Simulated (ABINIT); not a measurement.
# AgBr (Fm-3m) in ABINIT: reference runs

How does AgBr come out in PBE? The cell is run as given and disturbed.

Everything below comes from runs of ABINIT 10.8.3 (patched build). Logs are shortened: lines on timing, memory, paths and dates and some standing lists are left out, and cuts for length are marked. The log counts tension as positive stress, the text compression.

## Step 1: The crystal as given

Symmetry: Fm-3m, No. 225, cubic system. Conventional cell: a = 5.740 Å, b = 5.740 Å, c = 5.740 Å, α = 90.00°, β = 90.00°, γ = 90.00°. Ag (site symmetry m-3m) has 6 Br at 2.87 Å as nearest neighbours. Br (site symmetry m-3m) has 6 Ag at 2.87 Å as nearest neighbours.

## Step 2: Single point, PBE

The input, run.abi:

```
# Pseudopotentials
pp_dirpath "./"
pseudos "Ag.GGA_PBE-JTH.xml, Br.GGA_PBE-JTH.xml"

# Structure
acell 7.6704078944 7.6704078944 7.6704078944
rprim
     0.0000000000     0.7071067812     0.7071067812
     0.7071067812     0.0000000000     0.7071067812
     0.7071067812     0.7071067812     0.0000000000
ntypat 2
znucl 47 35
natom 2
typat 1 2
xred
     0.0000000000     0.0000000000     0.0000000000
     0.5000000000     0.5000000000     0.5000000000

# Plane-wave basis
ecut 17.0
pawecutdg 34.0

# k points
kptopt 1
ngkpt 8 8 8
nshiftk 1
shiftk 0.0 0.0 0.0

# Exchange and correlation
ixc 11

# Bands and occupations
nband 13
occopt 3
tsmear 0.05 eV

# SCF cycle
nstep 100
tolvrs 1.0e-9

# Output
iomode 3
prtwf 0
prtden 0
prteig 0
prtebands 0
enunit 2
```

Potentials or basis: JTH PAW PBE v2.0.

Launch:

```
abinit run.abi > log 2>&1
```

run.abo:

```text
.Version 10.8.3 of ABINIT
 Symmetries : space group Fm -3 m (#225); Bravais cF (face-center cubic)
================================================================================
 Values of the parameters that define the memory need of the present run
     intxc =       0    ionmov =       0      iscf =      17    lmnmax =      18
     lnmax =       6     mgfft =      30  mpssoang =       3    mqgrid =    3001
     natom =       2  nloc_mem =       2    nspden =       1   nspinor =       1
    nsppol =       1      nsym =      48    n1xccc =       1    ntypat =       2
    occopt =       3   xclevel =       2
       mpw =        1084          nfft =       27000          nkpt =          29
 PAW method is used; the additional fine FFT grid is defined by:
   mgfftf=        45    nfftf =     91125
================================================================================
================================================================================

--------------------------------------------------------------------------------
------------- Echo of variables that govern the present computation ------------
--------------------------------------------------------------------------------
 -outvars: echo values of preprocessed input variables --------
            acell      7.6704078944E+00  7.6704078944E+00  7.6704078944E+00 Bohr
              amu      1.07868200E+02  7.99040000E+01
             ecut      1.70000000E+01 Hartree
           enunit           2
              ixc          11
         kptrlatt        8    0    0      0    8    0      0    0    8
          kptrlen      6.13632632E+01
            natom           2
            nband          13
            ngfft          30      30      30
          ngfftdg          45      45      45
             nkpt          29
            nstep         100
             nsym          48
           ntypat           2
           occopt           3
        pawecutdg      3.40000000E+01 Hartree
         pawxcdev           0
           prtden           0
        prtebands           0
           prteig           0
            prtwf           0
            rprim      0.0000000000E+00  7.0710678120E-01  7.0710678120E-01
                       7.0710678120E-01  0.0000000000E+00  7.0710678120E-01
                       7.0710678120E-01  7.0710678120E-01  0.0000000000E+00
          spgroup         225
           tolvrs      1.00000000E-09
           tsmear      1.83746611E-03 Hartree
            typat      1  2
           useylm           1
           xangst      0.0000000000E+00  0.0000000000E+00  0.0000000000E+00
                       2.8701499981E+00  2.8701499981E+00  2.8701499981E+00
            xcart      0.0000000000E+00  0.0000000000E+00  0.0000000000E+00
                       5.4237974367E+00  5.4237974367E+00  5.4237974367E+00
             xred      0.0000000000E+00  0.0000000000E+00  0.0000000000E+00
                       5.0000000000E-01  5.0000000000E-01  5.0000000000E-01
            znucl       47.00000   35.00000

================================================================================

 chkinp: Checking input parameters for consistency.

================================================================================
== DATASET  1 ==================================================================

--- !DatasetInfo
iteration_state: {dtset: 1, }
dimensions: {natom: 2, nkpt: 29, mband: 13, nsppol: 1, nspinor: 1, nspden: 1, mpw: 1084, }
cutoff_energies: {ecut:  17.0, pawecutdg:  34.0, }
electrons: {nelect:   1.80000000E+01, charge:   0.00000000E+00, occopt:   3.00000000E+00, tsmear:   1.83746611E-03, }
meta: {optdriver: 0, ionmov: 0, optcell: 0, iscf: 17, paral_kgb: 0, }
...

 Exchange-correlation functional for the present dataset will be:
  GGA: Perdew-Burke-Ernzerhof functional - ixc=11
  J.P.Perdew, K.Burke, M.Ernzerhof, PRL 77, 3865 (1996)

 Real(R)+Recip(G) space primitive vectors, cartesian coordinates (Bohr,Bohr^-1):
 R(1)=  0.0000000  5.4237974  5.4237974  G(1)= -0.0921863  0.0921863  0.0921863
 R(2)=  5.4237974  0.0000000  5.4237974  G(2)=  0.0921863 -0.0921863  0.0921863
 R(3)=  5.4237974  5.4237974  0.0000000  G(3)=  0.0921863  0.0921863 -0.0921863
 Unit cell volume ucvol=  3.1910998E+02 bohr^3
 Angles (23,13,12)=  6.00000000E+01  6.00000000E+01  6.00000000E+01 degrees

 Coarse grid specifications (used for wave-functions):

 getcut: wavevector=  0.0000  0.0000  0.0000  ngfft=  30  30  30
         ecut(hartree)=     17.000   => boxcut(ratio)=   2.10958

 Fine grid specifications (used for densities):

 getcut: wavevector=  0.0000  0.0000  0.0000  ngfft=  45  45  45
         ecut(hartree)=     34.000   => boxcut(ratio)=   2.18539

--- Pseudopotential description ------------------------------------------------
- pspini: atom type   1  psp file is ./Ag.GGA_PBE-JTH.xml
 Pseudopotential format is: paw10
 basis_size (lnmax)=  6 (lmn_size= 18), orbitals=   0   0   1   1   2   2
 Spheres core radius: rc_sph= 2.51516130
 Shapefunction is BESSEL type: shapef(r,l)=aa(1,l)*jl(q(1,l)*r)+aa(2,l)*jl(q(2,l)*r)
 Radius for shape functions =  2.20290272
 Compensation charge density is not taken into account in XC energy/potential

- pspini: atom type   2  psp file is ./Br.GGA_PBE-JTH.xml
 Pseudopotential format is: paw10
 basis_size (lnmax)=  4 (lmn_size=  8), orbitals=   0   0   1   1
 Spheres core radius: rc_sph= 2.20918964
 Shapefunction is BESSEL type: shapef(r,l)=aa(1,l)*jl(q(1,l)*r)+aa(2,l)*jl(q(2,l)*r)
 Radius for shape functions =  2.00422552
 Compensation charge density is not taken into account in XC energy/potential

   1.26739377E+03                                ecore*ucvol(ha*bohr**3)
--------------------------------------------------------------------------------

================================================================================

--- !BeginCycle
iteration_state: {dtset: 1, }
solver: {iscf: 17, nstep: 100, nline: 4, wfoptalg: 10, }
tolerances: {tolvrs: 1.00E-09, }
...

     iter   Etot(hartree)      deltaE(h)  residm     nres2
 ETOT  1  -51.826409352213    -5.183E+01 5.876E-02 7.627E-01
 ETOT  2  -51.845171320539    -1.876E-02 3.061E-04 2.703E-01
 ETOT  3  -51.844505499975     6.658E-04 1.915E-04 3.964E-02
 ETOT  4  -51.844443325980     6.217E-05 2.851E-05 1.384E-03
 ETOT  5  -51.844448321495    -4.996E-06 1.635E-05 1.085E-04
 ETOT  6  -51.844448304709     1.679E-08 2.083E-06 4.384E-06
 ETOT  7  -51.844448328031    -2.332E-08 1.293E-06 5.530E-07
 ETOT  8  -51.844448334737    -6.707E-09 1.740E-07 3.551E-08
 ETOT  9  -51.844448334844    -1.067E-10 1.133E-07 4.728E-09
 ETOT 10  -51.844448334912    -6.754E-11 1.523E-08 1.666E-10

 At SCF step   10       nres2   =  1.67E-10 < tolvrs=  1.00E-09 =>converged.

 Cartesian components of stress tensor (hartree/bohr^3)
  sigma(1 1)= -7.96540150E-05  sigma(3 2)=  0.00000000E+00
  sigma(2 2)= -7.96540150E-05  sigma(3 1)=  0.00000000E+00
  sigma(3 3)= -7.96540150E-05  sigma(2 1)=  0.00000000E+00

--- !ResultsGS
iteration_state: {dtset: 1, }
comment   : Summary of ground state results
lattice_vectors:
- [  0.0000000,   5.4237974,   5.4237974, ]
- [  5.4237974,   0.0000000,   5.4237974, ]
- [  5.4237974,   5.4237974,   0.0000000, ]
lattice_lengths: [   7.67041,    7.67041,    7.67041, ]
lattice_angles: [ 60.000,  60.000,  60.000, ] # degrees, (23, 13, 12)
lattice_volume:   3.1910998E+02
convergence: {deltae: -6.754E-11, res2:  1.666E-10, residm:  1.523E-08, diffor: null, }
etotal    :  -5.18444483E+01
entropy   :   0.00000000E+00
fermie    :   4.29334761E-02
cartesian_stress_tensor: # hartree/bohr^3
- [ -7.96540150E-05,   0.00000000E+00,   0.00000000E+00, ]
- [  0.00000000E+00,  -7.96540150E-05,   0.00000000E+00, ]
- [  0.00000000E+00,   0.00000000E+00,  -7.96540150E-05, ]
pressure_GPa:   2.3435E+00
xred      :
- [  0.0000E+00,   0.0000E+00,   0.0000E+00, Ag]
- [  5.0000E-01,   5.0000E-01,   5.0000E-01, Br]
cartesian_forces: # hartree/bohr
- [ -0.00000000E+00,  -0.00000000E+00,  -0.00000000E+00, ]
- [ -0.00000000E+00,  -0.00000000E+00,  -0.00000000E+00, ]
force_length_stats: {min:   0.00000000E+00, max:   0.00000000E+00, mean:   0.00000000E+00, }
...

 Integrated electronic density in atomic spheres:
 ------------------------------------------------
 Atom  Sphere_radius  Integrated_density
    1        2.51516          9.66186328
    2        2.20919          4.90749546

================================================================================

 ----iterations are completed or convergence reached----

 Mean square residual over all n,k,spin=   40.813E-12; max=  15.234E-09
 reduced coordinates (array xred) for    2 atoms
       0.000000000000      0.000000000000      0.000000000000
       0.500000000000      0.500000000000      0.500000000000
 rms dE/dt=  0.0000E+00; max dE/dt=  0.0000E+00; dE/dt below (all hartree)
    1       0.000000000000      0.000000000000      0.000000000000
    2       0.000000000000      0.000000000000      0.000000000000

 cartesian coordinates (angstrom) at end:
    1      0.00000000000000     0.00000000000000     0.00000000000000
    2      2.87014999810874     2.87014999810874     2.87014999810874

 cartesian forces (hartree/bohr) at end:
    1     -0.00000000000000    -0.00000000000000    -0.00000000000000
    2     -0.00000000000000    -0.00000000000000    -0.00000000000000
 frms,max,avg= 0.0000000E+00 0.0000000E+00   0.000E+00  0.000E+00  0.000E+00 h/b

 cartesian forces (eV/Angstrom) at end:
    1     -0.00000000000000    -0.00000000000000    -0.00000000000000
    2     -0.00000000000000    -0.00000000000000    -0.00000000000000
 frms,max,avg= 0.0000000E+00 0.0000000E+00   0.000E+00  0.000E+00  0.000E+00 e/A
 length scales=  7.670407894400  7.670407894400  7.670407894400 bohr
              =  4.059005053293  4.059005053293  4.059005053293 angstroms
 Fermi (or HOMO) energy (hartree) =   0.04293   Average Vxc (hartree)=  -0.36965
 Eigenvalues (hartree) for nkpt=  29  k points:
 kpt#   1, nband= 13, wtk=  0.00195, kpt=  0.0000  0.0000  0.0000 (reduced coord)
  -0.52640   -0.07489   -0.07489   -0.07485   -0.07485   -0.07485   -0.04293   -0.04293
  -0.04293    0.05247    0.39353    0.39353    0.39353
      occupation numbers for kpt#   1
   2.00000    2.00000    2.00000    2.00000    2.00000    2.00000    2.00000    2.00000
   2.00000    0.01108    0.00000    0.00000    0.00000
 prteigrs : prtvol=0 or 1, do not print more k-points.

 Fermi (or HOMO) energy (eV) =   1.16828   Average Vxc (eV)= -10.05876
 Eigenvalues (   eV  ) for nkpt=  29  k points:
 kpt#   1, nband= 13, wtk=  0.00195, kpt=  0.0000  0.0000  0.0000 (reduced coord)
 -14.32407   -2.03793   -2.03793   -2.03686   -2.03686   -2.03686   -1.16830   -1.16830
  -1.16830    1.42779   10.70861   10.70861   10.70861
 prteigrs : prtvol=0 or 1, do not print more k-points.

--- !EnergyTerms
iteration_state     : {dtset: 1, }
comment             : Components of total free energy in Hartree
kinetic             :  1.50731751855657E+01
hartree             :  1.07483797637083E+01
xc                  : -1.83282098801458E+01
Ewald energy        : -4.36615410107452E+01
psp_core            :  3.97165198284414E+00
local_psp           : -2.74845441717023E+01
PAW spherical_terms :  7.83664041449869E+00
internal            : -5.18444477159765E+01
'-kT*entropy'       : -6.40842077936758E-07
total_energy        : -5.18444483568185E+01
total_energy_eV     : -1.41075930894720E+03
...

--- !EnergyTermsDC
iteration_state     : {dtset: 1, }
comment             : '"Double-counting" decomposition of free energy'
band_energy         : -2.18077238818623E+00
Ewald energy        : -4.36615410107452E+01
psp_core            :  3.97165198284414E+00
xc_dc               : -2.08605894023996E+01
PAW spherical_terms :  1.08868031244173E+01
internal            : -5.18444476940696E+01
'-kT*entropy'       : -6.40842077936758E-07
total_energy_dc     : -5.18444483349117E+01
total_energy_dc_eV  : -1.41075930835109E+03
...

--- !EnergyTermsWithPAWCore
iteration_state     : {dtset: 1, }
comment             : 'Components of total free energy, including PAW core contributions'
Total energy        : -7.92262943360641E+03
Total energy DC     : -7.92262943358451E+03
Total energy (eV)   : -2.15585729601642E+05
Total energy DC (eV): -2.15585729601046E+05
...

 Cartesian components of stress tensor (hartree/bohr^3)
  sigma(1 1)= -7.96540150E-05  sigma(3 2)=  0.00000000E+00
  sigma(2 2)= -7.96540150E-05  sigma(3 1)=  0.00000000E+00
  sigma(3 3)= -7.96540150E-05  sigma(2 1)=  0.00000000E+00

-Cartesian components of stress tensor (GPa)         [Pressure=  2.3435E+00 GPa]
- sigma(1 1)= -2.34350203E+00  sigma(3 2)=  0.00000000E+00
- sigma(2 2)= -2.34350203E+00  sigma(3 1)=  0.00000000E+00
- sigma(3 3)= -2.34350203E+00  sigma(2 1)=  0.00000000E+00

== END DATASET(S) ==============================================================
================================================================================

 -outvars: echo values of variables after computation  --------
            acell      7.6704078944E+00  7.6704078944E+00  7.6704078944E+00 Bohr
           etotal     -5.1844448335E+01
            fcart     -0.0000000000E+00 -0.0000000000E+00 -0.0000000000E+00
                      -0.0000000000E+00 -0.0000000000E+00 -0.0000000000E+00
            rprim      0.0000000000E+00  7.0710678120E-01  7.0710678120E-01
                       7.0710678120E-01  0.0000000000E+00  7.0710678120E-01
                       7.0710678120E-01  7.0710678120E-01  0.0000000000E+00
           strten     -7.9654015030E-05 -7.9654015030E-05 -7.9654015030E-05
                       0.0000000000E+00  0.0000000000E+00  0.0000000000E+00
           xangst      0.0000000000E+00  0.0000000000E+00  0.0000000000E+00
                       2.8701499981E+00  2.8701499981E+00  2.8701499981E+00
             xred      0.0000000000E+00  0.0000000000E+00  0.0000000000E+00
                       5.0000000000E-01  5.0000000000E-01  5.0000000000E-01
 Calculation completed.
```

Wall time 9.8 s (1 thread of Intel Xeon Platinum 8488C (Sapphire Rapids), shared host); peak memory 0.12 GiB.

Results:

* Free energy: -1410.7593 eV
* Pressure: 2.3 GPa
* Band gap on the k mesh: 0.67 eV, indirect (least direct gap 2.60 eV)
* Valence electrons inside the program's atomic spheres: Ag 9.66; Br 4.91

A k mesh can miss the band edges.

(Part 1 of 2 ends here.)
